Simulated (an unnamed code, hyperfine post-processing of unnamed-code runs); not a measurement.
# Na3NiO2: working out a paramagnetic 23Na shift

A spin-polarised calculation (DFT, PBEsol+U, plane-wave PAW, default files (PAW set soft_2), collinear spin, scalar-relativistic; the unnamed code) with all Ni moments parallel (S = 0.5 each) puts a spin density ρ↑ − ρ↓ of -0.03691 e/Å³, counted along the moments, at one Na nucleus (4 Ni through links of 87° (2) and 142° (2)). Take g = 2, spin-only moments and Θ = 0 K (a pure Curie law); γ/2π of 23Na is 11.2688 MHz/T.

**Task.** Find the contact field, the hyperfine constant and the contact shift at 320 K and 270 K, supposing that the crystal is a paramagnet with these local moments at both.

1. A spin density ρ_s carries a moment density μB ρ_s, and the contact field is B_c = (2μ₀/3) μB ρ_s. For 1 e/Å³ that is 7.769 T, so B_c = -0.2868 T.

2. With H = A S·I summed over the ions, A = γB_c/(2πS) = 11.2688 × −0.2868 / 0.5 = -6.46 MHz.

3. In a field B0 the paramagnet reaches only a fraction of saturation, M/M_sat = g μB (S + 1) B0 / [3 k_B (T − Θ)]. At 320 K this is 2.0991e-03 per tesla, or 2.46 % at 11.7 T.

4. The shift is that fraction of B_c over B0, so B0 drops out: δ = -0.2868 × 2.0991e-03 × 10⁶ = -602 ppm at 320 K.

5. At 270 K it scales by (320 − Θ)/(270 − Θ) = 1.185, to -714 ppm.

6. The sign says that the spin at the nucleus is opposite to the Ni moments, as where spin polarisation outweighs delocalisation. Over this level and the 2 others of the session's ladder with the same moment and an open gap (any hybrids aside), the field runs from -0.287 to -0.271 T. Spin flips in this cell gave a rough Θ of -55 K, not relied on, which would scale the first shift by 0.85. Orbital and pseudocontact parts are not included.

Measured cost: 83 s on 4 threads of Arm Neoverse V1, shared host (unnamed code, SCF and fields at the nuclei, PBEsol+U, spin-polarised, Na3NiO2, 12 atoms, k-mesh 6×6×6, cutoff 420 eV).

[Hosts, paths, dates, database ids (printed as entryN), source tags and the programs' standing remarks are cut or masked in the printed files.]
